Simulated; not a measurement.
# ZnCdS2: an axial (c/a) deformation path

Aim: for ZnCdS2, look for other minima along an axial (c/a) path.

Computed with an electronic-structure code (DFT PBEsol, scalar-relativistic, plane waves, PAW, unless a step's input says otherwise).

### Step 1. The starting structure

Symmetry: P3m1, No. 156, trigonal system. Conventional cell: a = 4.011 Å, b = 4.011 Å, c = 6.631 Å, α = 90.00°, β = 90.00°, γ = 120.00°. Zn (site symmetry 3m) has 4 S at 2.35 to 2.42 Å as nearest neighbours. Cd (site symmetry 3m) is surrounded by 4 S at 2.52 to 2.56 Å. S (site symmetry 3m) has 3 Zn at 2.42 Å and 1 Cd at 2.56 Å as nearest neighbours. S (site symmetry 3m) is surrounded by 1 Zn at 2.35 Å and 3 Cd at 2.52 Å.

Coordinates:

```
Zn Cd S
1.0
     4.01080    0.00000    0.00000
    -2.00540    3.47346    0.00000
     0.00000    0.00000    6.63060
Zn Cd S
1 1 2
Direct
  0.00000 0.00000 0.99976
  0.33333 0.66667 0.50562
  0.33333 0.66667 0.89201
  0.00000 0.00000 0.35460
```

It goes back to a database entry, which need not be the stable form.

The cell is taken as given, not relaxed at this level.

### Step 2. The reference: the undisturbed cell on the scan's mesh

File input.yaml:

```yaml
crystal:
  lattice:
    - [4.0108016349, 0.0, 0.0]
    - [-2.0054008175, 3.4734561054, 0.0]
    - [0.0, 0.0, 6.630601]
  atoms:
    - { symbol: Zn, position: [0.0, 0.0, 0.999764] }
    - { symbol: Cd, position: [0.3333333333, 0.6666666667, 0.505625] }
    - { symbol: S, position: [0.3333333333, 0.6666666667, 0.892013] }
    - { symbol: S, position: [0.0, 0.0, 0.354598] }
basis:
  ecutwfc: 420
kpoints:
  mp_grid: { grid: [9, 9, 6] }
hamiltonian:
  xc: pbesol
scf:
  occupations: { method: gaussian, width: 0.05 }
output:
  forces: true
  stress: true
  eigenvalues: true
```

What it wrote (excerpt; [...] marks lines left out):

```text
Warning: RAYON_NUM_THREADS=1 ignored (pool sized by the plan → 1); use --threads N
[...]
Pseudopotentials: kind: paw
Pseudopotential: Zn, paw, valence charge 12, recommended cutoff 420 eV (normal), Zn.paw
Pseudopotential: Cd, paw, valence charge 20, recommended cutoff 420 eV (normal), Cd.paw
Pseudopotential: S, paw, valence charge 6, recommended cutoff 420 eV (normal), S.paw
Functional definition: PBEsol
[...]
Crystal: 4 atoms, lattice volume = 92.373 Å³
Basis set: ecut = 420 eV, 1799 PW (Γ), exchange–correlation on 54×54×90 points (8 copies of the dense FFT grid, shifted against one another)
Bands: 27, of which v1, the nominal top of the filled ones, is band 22 counted from 1 (21 counted from 0)
Symmetry: 6 space group operations
Space group: P3m1 (ITA 156), of the structure as read, at distance tolerance 4.5e-5 Å
k-points: 62 of 486 (time reversal used)
[...]
SCF iter   1: F=—  HF=-13237.493875 eV  |F-HF|=—  |Δ(HF+E_count)|=         —  Δρ=5.17e-3  dr2=3.37e-2  ethr=1.77e-3  ⟨swp⟩=5.8  Hψ=7028  notcnv=0
[...]
SCF iter   8: F=-13237.484313 eV  HF=-13237.484313 eV  |F-HF|=2.69e-8  |Δ(HF+E_count)|=   4.03e-7  Δρ=4.00e-6  dr2=1.80e-8  ethr=2.27e-10  ⟨swp⟩=5.5  Hψ=6853  notcnv=0
[...]
SCF converged after 8 iterations
Free energy (F): -13237.484313 eV
[...]
E sigma→0 (E₀):  -13237.484313 eV
Fermi energy:    6.503716 eV
[...]
--- Forces (eV/Å), atoms counted from 1 ---
  atom   1  Zn     0.00000000     0.00000000     0.03108067
  atom   2  Cd    -0.00000000     0.00000000    -0.03398820
  atom   3  S     -0.00000000     0.00000000    -0.04787502
  atom   4  S      0.00000000    -0.00000000     0.05079409
[...]
--- Stress (GPa, compression-positive) ---
       -3.254896       0.000000       0.000000
        0.000000      -3.254896      -0.000000
        0.000000      -0.000000      -3.419343
  P = ⅓ Tr σ = -3.3097 GPa (-33.097 kbar)
--- Band table (eV; the first three rows and the last of 62) ---
  k-point 0: bands = ["-95.2911", "-56.3959", "-56.3959", "-56.3871", "-6.6827", "-6.0070", "-1.7280", "-1.7280", "-1.4997", "-1.3344", "-1.3344", "-0.2877", "-0.2877", "0.0065", "0.0345", "0.0345", "1.1164", "4.9814", "4.9814", "5.6852", "5.9124", "5.9124", "7.0935", "8.7014", "12.0599", [...]
[...]
```

Run time: 12 s. Hardware: 1 thread of an Arm CPU, shared host; peak memory 0.39 GiB.

Reference values: F = -13237.4843 eV; pressure -3.31 GPa; largest force 0.051 eV/Å; gap on the mesh 1.18 eV.

### Step 3. Setting up an axial (c/a) deformation path

At fixed volume and fractional coordinates, lengths along (0.000, 0.000, 1.000) are scaled against those across it; ρ is that ratio over its starting value.

### Step 4. ρ = 0.850

Changes to input.yaml since step 2:

```diff
@@ -2,5 +2,5 @@
   lattice:
-    - [4.0108016349, 0.0, 0.0]
-    - [-2.0054008175, 3.4734561054, 0.0]
-    - [0.0, 0.0, 6.630601]
+    - [4.2340716995, 0.0, 0.0]
+    - [-2.1170358498, 3.6668136532, 0.0]
+    - [0.0, 0.0, 5.949751748]
   atoms:
```

What it wrote (excerpt; [...] marks lines left out):

```text
Warning: RAYON_NUM_THREADS=1 ignored (pool sized by the plan → 1); use --threads N
[...]
[... 5 set-up lines as earlier in the session ...]
[...]
Crystal: 4 atoms, lattice volume = 92.373 Å³
Basis set: ecut = 420 eV, 1813 PW (Γ), exchange–correlation on 60×60×80 points (8 copies of the dense FFT grid, shifted against one another)
Bands: 27, of which v1, the nominal top of the filled ones, is band 22 counted from 1 (21 counted from 0)
[... 2 set-up lines as earlier in the session ...]
k-points: 62 of 486 (time reversal used)
[...]
SCF converged after 8 iterations
Free energy (F): -13236.876124 eV
[...]
E sigma→0 (E₀):  -13236.876124 eV
Fermi energy:    6.466256 eV
[...]
--- Forces (eV/Å), atoms counted from 1 ---
  atom   1  Zn     0.00000000     0.00000000    -1.69077230
  atom   2  Cd     0.00000000     0.00000000    -1.87791634
  atom   3  S      0.00000000    -0.00000000     1.60801857
  atom   4  S     -0.00000000    -0.00000000     1.96067643
[...]
--- Stress (GPa, compression-positive) ---
       -6.918188      -0.000000       0.000000
        0.000000      -6.918188       0.000000
        0.000000       0.000000      14.517299
  P = ⅓ Tr σ = 0.2270 GPa (2.270 kbar)
--- Band table (eV; the first three rows and the last of 62) ---
  k-point 0: bands = ["-95.3514", "-56.4716", "-56.4470", "-56.4470", "-6.7943", "-5.9268", "-1.6952", "-1.6952", "-1.5593", "-1.4416", "-1.4416", "-0.2587", "-0.2587", "-0.1097", "-0.1097", "-0.1025", "1.1646", "4.4826", "4.4826", "5.6867", "5.7877", "5.7877", "7.1435", "7.9843", [...]
[...]
```

Wall time 12 s (1 thread of an Arm CPU, shared host); peak memory 0.4 GiB.

### Step 5. At ρ = 1.200

Changes to input.yaml since step 4:

```diff
@@ -2,5 +2,5 @@
   lattice:
-    - [4.2340716995, 0.0, 0.0]
-    - [-2.1170358498, 3.6668136532, 0.0]
-    - [0.0, 0.0, 5.949751748]
+    - [3.7743088432, 0.0, 0.0]
+    - [-1.8871544216, 3.2686473399, 0.0]
+    - [0.0, 0.0, 7.487561321]
   atoms:
```

What it wrote (excerpt; [...] marks lines left out):

```text
Warning: RAYON_NUM_THREADS=1 ignored (pool sized by the plan → 1); use --threads N
[...]
[... 5 set-up lines as earlier in the session ...]
[...]
Crystal: 4 atoms, lattice volume = 92.373 Å³
Basis set: ecut = 420 eV, 1801 PW (Γ), exchange–correlation on 54×54×108 points (8 copies of the dense FFT grid, shifted against one another)
Bands: 27, of which v1, the nominal top of the filled ones, is band 22 counted from 1 (21 counted from 0)
[... 2 set-up lines as earlier in the session ...]
k-points: 62 of 486 (time reversal used)
[...]
SCF converged after 8 iterations
Free energy (F): -13236.937835 eV
[...]
E sigma→0 (E₀):  -13236.937835 eV
Fermi energy:    6.511139 eV
[...]
--- Forces (eV/Å), atoms counted from 1 ---
  atom   1  Zn    -0.00000000    -0.00000000     0.25323189
  atom   2  Cd     0.00000000     0.00000000     0.44171599
  atom   3  S     -0.00000000     0.00000000    -0.21333108
  atom   4  S     -0.00000000    -0.00000000    -0.48160879
[...]
--- Stress (GPa, compression-positive) ---
        3.621184       0.000000       0.000000
       -0.000000       3.621184      -0.000000
        0.000000      -0.000000     -10.416442
  P = ⅓ Tr σ = -1.0580 GPa (-10.580 kbar)
--- Band table (eV; the first three rows and the last of 62) ---
  k-point 0: bands = ["-95.3558", "-56.4640", "-56.4556", "-56.4556", "-6.7839", "-6.2457", "-1.8554", "-1.8554", "-1.6240", "-1.3910", "-1.3910", "-0.4455", "-0.4455", "-0.1294", "-0.0064", "-0.0064", "1.2587", "5.0931", "5.5461", "5.5461", "6.2877", "6.2877", "6.7302", "9.5715", [...]
[...]
```

Wall time 13 s (1 thread of an Arm CPU, shared host); peak memory 0.4 GiB.

### Step 6. At ρ = 0.920

Changes to input.yaml since step 5:

```diff
@@ -2,5 +2,5 @@
   lattice:
-    - [3.7743088432, 0.0, 0.0]
-    - [-1.8871544216, 3.2686473399, 0.0]
-    - [0.0, 0.0, 7.487561321]
+    - [4.123840956, 0.0, 0.0]
+    - [-2.061920478, 3.5713510291, 0.0]
+    - [0.0, 0.0, 6.2720779383]
   atoms:
```

What it wrote (excerpt; [...] marks lines left out):

```text
[...]
SCF converged after 8 iterations
Free energy (F): -13237.340624 eV
[...]
E sigma→0 (E₀):  -13237.340624 eV
Fermi energy:    6.484711 eV
[...]
--- Forces (eV/Å), atoms counted from 1 ---
  atom   1  Zn     0.00000000     0.00000000    -0.58653685
  atom   2  Cd     0.00000000    -0.00000000    -0.72885075
  atom   3  S      0.00000000     0.00000000     0.53536516
  atom   4  S      0.00000000     0.00000000     0.78003842
[...]
--- Stress (GPa, compression-positive) ---
       -5.491701       0.000000      -0.000000
        0.000000      -5.491701      -0.000000
       -0.000000      -0.000000       4.075079
  P = ⅓ Tr σ = -2.3028 GPa (-23.028 kbar)
--- Band table (eV; the first three rows and the last of 62) ---
  k-point 0: bands = ["-95.3022", "-56.4047", "-56.4047", "-56.4041", "-6.7132", "-5.9331", "-1.6935", "-1.6935", "-1.5075", "-1.3640", "-1.3640", "-0.2501", "-0.2501", "-0.0178", "-0.0078", "-0.0078", "1.1108", "4.7245", "4.7245", "5.7377", "5.8259", "5.8259", "7.1422", "8.3218", [...]
[...]
```

Run time: 12 s. Hardware: 1 thread of an Arm CPU, shared host; peak memory 0.4 GiB.

### Step 7. ρ = 1.100

Changes to input.yaml since step 6:

```diff
@@ -2,5 +2,5 @@
   lattice:
-    - [4.123840956, 0.0, 0.0]
-    - [-2.061920478, 3.5713510291, 0.0]
-    - [0.0, 0.0, 6.2720779383]
+    - [3.8853810849, 0.0, 0.0]
+    - [-1.9426905425, 3.3648387229, 0.0]
+    - [0.0, 0.0, 7.0655832567]
   atoms:
```

What it wrote (excerpt; [...] marks lines left out):

```text
Warning: RAYON_NUM_THREADS=1 ignored (pool sized by the plan → 1); use --threads N
[...]
[... 5 set-up lines as earlier in the session ...]
[...]
Crystal: 4 atoms, lattice volume = 92.373 Å³
Basis set: ecut = 420 eV, 1823 PW (Γ), exchange–correlation on 54×54×96 points (8 copies of the dense FFT grid, shifted against one another)
Bands: 27, of which v1, the nominal top of the filled ones, is band 22 counted from 1 (21 counted from 0)
[... 2 set-up lines as earlier in the session ...]
k-points: 62 of 486 (time reversal used)
[...]
SCF converged after 8 iterations
Free energy (F): -13237.318368 eV
[...]
E sigma→0 (E₀):  -13237.318368 eV
Fermi energy:    6.515475 eV
[...]
--- Forces (eV/Å), atoms counted from 1 ---
  atom   1  Zn     0.00000000    -0.00000000     0.27812036
  atom   2  Cd    -0.00000000     0.00000000     0.33645022
  atom   3  S     -0.00000000     0.00000000    -0.26067736
  atom   4  S      0.00000000    -0.00000000    -0.35388429
[...]
--- Stress (GPa, compression-positive) ---
        0.054297       0.000000       0.000000
        0.000000       0.054297      -0.000000
        0.000000      -0.000000      -8.399931
  P = ⅓ Tr σ = -2.7638 GPa (-27.638 kbar)
--- Band table (eV; the first three rows and the last of 62) ---
  k-point 0: bands = ["-95.3135", "-56.4169", "-56.4169", "-56.4133", "-6.7092", "-6.1306", "-1.7905", "-1.7905", "-1.5434", "-1.3488", "-1.3488", "-0.3645", "-0.3645", "-0.0421", "0.0273", "0.0273", "1.1809", "5.2740", "5.2740", "5.4550", "6.0771", "6.0771", "6.9519", "9.1516", [...]
[...]
```

It took 13 s on 1 thread of an Arm CPU, shared host; peak memory 0.4 GiB.

### Step 8. All points together

Collected from the runs (energy zero: the undisturbed cell):

| ρ | ΔE (meV/atom) | pressure (GPa) | gap on the mesh (eV) | space group |
| --- | --- | --- | --- | --- |
| 0.850 | 152.0 | 0.2 | 1.36 | P3m1 |
| 0.920 | 35.9 | -2.3 | 1.32 | P3m1 |
| 1.000 | 0.0 | -3.3 | 1.18 | P3m1 |
| 1.100 | 41.5 | -2.8 | 0.87 | P3m1 |
| 1.200 | 136.6 | -1.1 | 0.44 | P3m1 |

### Step 9. Results

| quantity | value |
| --- | --- |
| highest point | 152.0 meV/atom at ρ = 0.850 |

In words: The undisturbed cell stays the lowest of the sampled points. No further minimum shows among the sampled points. The gap on the mesh stays between 0.44 and 1.36 eV. 
